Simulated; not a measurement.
# Stability checks on a candidate for MgSe

It was relaxed at this level from a cell as deposited in COD.

Level of theory: DFT PBE, scalar-relativistic, plane waves, PAW. The final run on the 2-atom cell used 420 eV, a Γ-centred 8×8×8 mesh, 0.02 eV smearing and no spin polarisation.

```
Mg Se
1.0
     0.00000    2.75447    2.75447
     2.75447    0.00000    2.75447
     2.75447    2.75447    0.00000
Mg Se
1 1
Cartesian
  0.0000 0.0000 0.0000
  2.7545 2.7545 2.7545
```

Energies over the elements count from the elements' standard structures at the same level, with no fitted energy shifts.

Problem. These tests were run: energy against the elements; random kick, then relaxation without symmetry; phonons on a 4×4×4 q mesh; elastic tensor. What do they show?

Solution.

| test | result |
| --- | --- |
| energy against the elements | −1.241 eV/atom |
| random kick, then relaxation without symmetry | returns |
| phonons on a 4×4×4 q mesh | no imaginary mode on the mesh |
| elastic tensor | least eigenvalue 42 GPa |

It fails none of these tests. Competing phases weren't compared here.

The reference form of Se is held partly by dispersion forces, which this level lacks. The kick test ran on a coarse mesh. The run for the phonons used an 8×8×8 k mesh. The run for the elastic tensor used an 8×8×8 k mesh. Another cell of MgSe relaxed alike, in P6_3mc (a Materials Project cell), lies 20 meV/atom lower, so this cell isn't the stable form at this level.

Wall times, where recorded: PBE single point (2 atoms), 0.68 s; PBE cell relaxation (2 runs, 2 to 4 atoms), 3.2 to 11 s each; PBE elastic-constant run (2 atoms), 8 s; PBE phonon run, 3.7 min. They ran on one thread of AMD EPYC 9B14 (Zen 4). Launch command: `dft run input.yaml --threads 1 --pin off --max-ram 2560MiB --backend cpu --events-out ev --progress --plain --runs-dir out`. This isn't a like-for-like benchmark. The hosts were shared, and the program was a development build.
